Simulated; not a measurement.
# Calculated with an electronic-structure code: LaCuSO, relaxation

Run with:

```bash
dft run input.yaml --threads 1 --pin off --max-ram 2560MiB --backend cpu --events-out ev --progress --plain --runs-dir out
```

Input:

```yaml
crystal:
  lattice:
    - [3.997674, 0.0, 0.0]
    - [0.0, 3.997674, 0.0]
    - [0.0, 0.0, 8.520465]
  atoms:
    - { symbol: O, position: [0.25, 0.75, 0.0] }
    - { symbol: O, position: [0.75, 0.25, 0.0] }
    - { symbol: S, position: [0.25, 0.25, 0.661] }
    - { symbol: S, position: [0.75, 0.75, 0.339] }
    - { symbol: La, position: [0.25, 0.25, 0.1478] }
    - { symbol: La, position: [0.75, 0.75, 0.8522] }
    - { symbol: Cu, position: [0.25, 0.75, 0.5] }
    - { symbol: Cu, position: [0.75, 0.25, 0.5] }
  symmetry: { tolerance: 0.0003 }
kpoints:
  mp_grid: { grid: [5, 5, 2], shift: [0, 0, 0] }
magnetization:
  spin_polarized: false
scf:
  occupations: { method: fermi_dirac, width: 0.0123 }
hamiltonian:
  pseudopotentials: { kind: paw }
  xc: pbesol
basis:
  ecutwfc: 420
output:
  forces: true
  stress: true
  eigenvalues: true
relax:
  max_steps: 40
  cell: {}
accuracy: low
```

Origin of the cell: a database entry, scaled a little.

Output (shortened):

```
SCF iter   1: F=—  HF=-28403.236576 eV  Δρ=1.30e-2  dr2=1.86e-1
SCF iter   2: F=—  HF=-28403.204711 eV  Δρ=6.61e-3  dr2=4.71e-2  defer=51
SCF iter   3: F=—  HF=-28403.194893 eV  Δρ=3.84e-3  dr2=1.48e-2  defer=51
SCF iter   4: F=—  HF=-28403.192580 eV  Δρ=1.13e-3  dr2=2.06e-3  defer=51
SCF iter   5: F=—  HF=-28403.192289 eV  Δρ=3.91e-4  dr2=1.90e-4  defer=51
SCF iter   6: F=—  HF=-28403.192325 eV  Δρ=1.18e-4  dr2=1.85e-5  defer=51
SCF iter   7: F=—  HF=-28403.192300 eV  Δρ=2.53e-5  dr2=9.13e-7  defer=51
SCF iter   8: F=—  HF=-28403.192300 eV  Δρ=2.57e-5  dr2=6.86e-7  defer=51
SCF iter   9: F=-28403.192300 eV  HF=-28403.192300 eV  Δρ=1.74e-6  dr2=6.37e-9
relax step   1: F+E_penalty+E_count = -28403.192300 eV  Δ(F+E_penalty+E_count) = +0.000e0 eV  max|allowed force component| = 2.693e-1 eV/Å  Δτ_max = 0.0000 Å  P = -4.534 GPa  Ω = 136.169 Å³ […]
relax step   2: F+E_penalty+E_count = -28403.089969 eV  Δ(F+E_penalty+E_count) = +1.023e-1 eV  max|allowed force component| = 8.657e-1 eV/Å  Δτ_max = 0.0952 Å  P = +3.956 GPa  Ω = 123.034 Å³ […]
relax step   3: F+E_penalty+E_count = -28403.272247 eV  Δ(F+E_penalty+E_count) = -7.995e-2 eV  max|allowed force component| = 3.291e-1 eV/Å  Δτ_max = 0.0243 Å  P = -0.828 GPa  Ω = 131.074 Å³ […]
[… 3 lines left out …]
relax step   7: F+E_penalty+E_count = -28403.285743 eV  Δ(F+E_penalty+E_count) = +6.755e-3 eV  max|allowed force component| = 7.939e-3 eV/Å  Δτ_max = 0.0000 Å  P = -0.090 GPa  Ω = 129.958 Å³  stress off target by 1.05e-1 GPa […]
relax step   8: F+E_penalty+E_count = -28403.285923 eV  Δ(F+E_penalty+E_count) = -1.804e-4 eV  max|allowed force component| = 6.818e-4 eV/Å  Δτ_max = 0.0002 Å  P = +0.001 GPa  Ω = 129.848 Å³ […]
relax step   9: F+E_penalty+E_count = -28403.285806 eV  Δ(F+E_penalty+E_count) = +1.173e-4 eV  max|allowed force component| = 6.629e-4 eV/Å  Δτ_max = 0.0000 Å  P = -0.000 GPa  Ω = 129.848 Å³  stress off target by 1.35e-3 GPa […]
SCF 9 converged in 6 iterations: F = -28403.285806 eV  dr2 = 3.14e-11
basis re-selected at this cell: Δ(F+E_penalty+E_count) = +1.173e-4 eV, ΔP = -0.001 GPa vs the last step (what re-selecting the basis moved, of the pressure what is left beyond the Pulay corre […]
SCF converged after 6 iterations
Free energy (F): -28403.285806 eV
Harris-Foulkes:  -28403.285806 eV  (|F-HF|=2.18e-11)
Internal energy: -28403.285806 eV  (E = F + TS)
E sigma→0 (E₀):  -28403.285806 eV
Fermi energy:    12.795745 eV
[… 22 lines left out …]
  atom   6  La    -0.000000     0.000000    -0.000663
  atom   7  Cu    -0.000000     0.000000     0.000000
  atom   8  Cu     0.000000     0.000000    -0.000000
  max |Σ_I F_I| component: 1.08e-19 eV/Å
--- Stress (GPa, compression-positive) ---
       -0.000882       0.000000      -0.000000
        0.000000      -0.000882       0.000000
       -0.000000       0.000000       0.001353
  P = ⅓ Tr σ = -0.0001 GPa (-0.001 kbar)
--- Relaxed structure (7 steps of the walk, 6 accepted, 2 SCFs on fresh bases) ---
  F+E_penalty+E_count = -28403.285806 eV   max|allowed force component| = 6.629e-4 eV/Å   (the final SCF, on the basis selected at the relaxed cell)
```

Caveats: no spin-orbit coupling, though heavy elements are present; settings drawn outside the advised range, so the result may not be the system's; the relaxation held the start's symmetry, so the end may be a saddle point.

The run took 72 s on 1 thread of Arm Neoverse V2, on a shared host, peak memory 0.44 GiB, from the program's own first density.
